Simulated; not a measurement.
Crystal: ZrO2.

```xyz
12
Lattice="5.1487 0.0000 0.0000 0.0000 5.2023 0.0000 -0.8478 0.0000 5.2552" Properties=species:S:1:pos:R:3 pbc="T T T"
Zr    0.8210    2.3946    3.7259
Zr    3.0560    4.9958    4.1568
Zr    3.4799    2.8077    1.5293
Zr    1.2449    0.2065    1.0983
O    -0.3601    0.8766    4.4474
O     4.2372    3.4777    3.4353
O     4.6611    4.3257    0.8077
O     0.0637    1.7246    1.8199
O     1.4816    3.8710    5.1459
O     2.3954    1.2699    2.7369
O     2.8193    1.3313    0.1093
O     1.9055    3.9324    2.5183
```

Base run:

```yaml
Program: an electronic-structure code
Functional: PBE
Potentials_or_basis: built-in PAW
Cutoff: "420 eV (not typed: the program's choice for these potentials)"
k_mesh: 5 × 5 × 5
Occupations: fermi-dirac, width 0.05 eV
Spin: no spin polarisation
```

Its results: band gap on the k mesh 3.69 eV, indirect (least direct gap 3.75 eV); pressure 4.9 GPa; largest force 0.139 eV/Å.

**Question.** The run is repeated on the same cell with these changes: functional from PBE to RPBE. What comes out?

**Answer.** Band gap on the k mesh 3.75 eV, indirect (least direct gap 3.80 eV); pressure 9.2 GPa; largest force 0.152 eV/Å.

RPBE binds less tightly than PBE, so the same cell stands under more pressure.

Caveats: the PAW data sets come from PBE, with cores solved anew for the run's functional, which leaves a small shift of forces and pressure (some runs).

Wall-clock times with 12 atoms in the input: RPBE band structure, 36 s; PBE band structure, 50 s. They ran on 2 threads of Arm Neoverse V1. Launch command: `dft run input.yaml --threads 2 --pin off --max-ram 5120MiB --backend cpu --events-out ev --progress --plain --runs-dir out`. Each time covers all that its run computed. The hosts were shared, and the program was a development build.
